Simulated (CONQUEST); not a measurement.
Crystal: TiPbO3.

```
CELL_PARAMETERS angstrom
3.96905 0.00000 0.00000
0.00000 3.96905 0.00000
0.00000 0.00000 3.96905
ATOMIC_POSITIONS crystal
Pb 0.99525 0.99342 0.99252
Ti 0.51467 0.50385 0.49605
O 0.50395 0.50593 0.00423
O 0.98980 0.49524 0.49741
O 0.50542 0.99824 0.49560
```

The cell comes from a database or a generator and needn't be the stable form of this composition.

The cell isn't the ideal one: atoms moved at random, drawn with an rms of 0.05 Å.

Base run:

| Property | Result |
| --- | --- |
| Program | CONQUEST 1.3 |
| Functional | PBE |
| Potentials or basis | PseudoDojo NC PBE, DZP, multi-site functions of range 3 bohr, grid cutoff 150 Ha |
| k mesh | 7 × 7 × 7 |
| Occupations | fermi-dirac, width 0.05 eV |
| Spin | no spin polarisation |

Its results: band gap on the k mesh 0.88 eV, indirect (least direct gap 0.89 eV); pressure -8.1 GPa; largest force 1.330 eV/Å.

Q: The run is repeated on the same cell with these changes: potentials or basis from PseudoDojo NC PBE, DZP, multi-site functions of range 3 bohr, grid cutoff 150 Ha to PseudoDojo NC PBE, DZP, multi-site functions of range 8 bohr, grid cutoff 150 Ha. What comes out?

A: Band gap on the k mesh 1.84 eV, indirect (least direct gap 1.85 eV); pressure 1.8 GPa; largest force 0.495 eV/Å.

Caveats: multi-site functions contract the basis, which raises the energy a little and makes forces and stress less exact; spin-orbit coupling is left out, which as a rule narrows the gap of such compounds by several tenths of an eV; an odd mesh through Γ misses points on the zone boundary, where band edges often lie; the basis of atomic orbitals isn't converged, which shifts pressures, moduli and gaps.

Of two timed runs behind this (PBE single point), the shorter took 2.9 min of wall time and the longer 5.7 min, on one thread of Intel Xeon Platinum 8375C (Ice Lake). Launch command: `OMP_NUM_THREADS=1 Conquest`. The hosts were shared with other jobs.
